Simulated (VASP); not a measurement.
Write the native input for VASP 6.6.1 that does the following.

- Task: relaxation of cell and atoms
- Functional: PBE
- Dispersion: D3(BJ)
- Potentials or basis: VASP PAW PBE potentials, release 64 (Si, O)
- Cutoff: 600 eV
- k mesh: 6 × 6 × 4
- Occupations: gaussian, width 0.02 eV
- Spin: no spin polarisation
- Ladder: gaps
- Further INCAR settings: ALGO = Normal; EDIFF = 1e-06; IBRION = 2; EDIFFG = -0.01; NSW = 40; ISIF = 3

The structure of SiO2 lies in POSCAR:

```
SiO2
1.0
    4.9165578074      0.0000000000      0.0000000000
   -2.4582789037      4.2578639604      0.0000000000
    0.0000000000      0.0000000000      5.4316252501
Si O
3 6
Direct
    0.4687982300      0.0000000000      0.6666666667
    0.5312017700      0.5312017700      0.0000000000
    0.0000000000      0.4687982300      0.3333333333
    0.7314397900      0.1445383600      0.4521804000
    0.8554616400      0.5869014300      0.1188470667
    0.4130985700      0.2685602100      0.7855137333
    0.2685602100      0.4130985700      0.2144862667
    0.5869014300      0.8554616400      0.8811529333
    0.1445383600      0.7314397900      0.5478196000
```

The cell comes from a database or a generator and needn't be the stable form of this composition.

The input as run:

INCAR

```
ALGO     = Normal         # electronic algorithm
EDIFF    = 1E-6           # SCF threshold, eV
EDIFFG   = -0.01          # ionic threshold
ENCUT    = 600            # plane-wave cutoff, eV
GGA      = PE             # functional
IBRION   = 2              # ionic algorithm
ISIF     = 3              # what is computed and relaxed
ISMEAR   = 0              # smearing method
IVDW     = 12             # dispersion correction
KPAR     = 4            
LASPH    = T              # aspherical terms in the spheres
LCHARG   = F              # write CHGCAR
LREAL    = F              # projectors in reciprocal space
LWAVE    = F              # write WAVECAR
NELM     = 80             # most SCF steps
NSW      = 40             # ionic steps
PREC     = Accurate       # precision mode
SIGMA    = 0.02           # smearing width, eV
```

KPOINTS

```
k-points
0
Gamma
  6 6 4
```

Potentials or basis: VASP PAW PBE potentials, release 64 (Si, O).

Run with:

```bash
$ cat potpaw_PBE.64/Si/POTCAR potpaw_PBE.64/O/POTCAR > POTCAR
$ mpirun -np 4 vasp_std > vasp.out
```

It gave:

```yaml
Relaxed_volume: 12.58 Å³/atom
Relaxed_cell: a = 4.914 Å, b = 4.914 Å, c = 5.416 Å, α = 90.00°, β = 90.00°, γ = 120.00°
Space_group_after_relaxing_to_0.05_Å: P3_221 (No. 154)
Energy_gained_by_relaxing: 3.3 meV/atom
Ionic_steps: 22
Pressure_after_relaxing: 0.0 GPa
Largest_force_after_relaxing: 0.010 eV/Å
Band_gap_on_the_k_mesh: 5.84 eV, indirect (least direct gap 6.12 eV)
Dispersion_energy_per_atom: -0.143 eV
```

It took 3.8 min on 4 MPI ranks on Intel(R) Xeon(R) Platinum 8488C (Sapphire Rapids) (shared host), peak memory 0.32 GiB a rank.
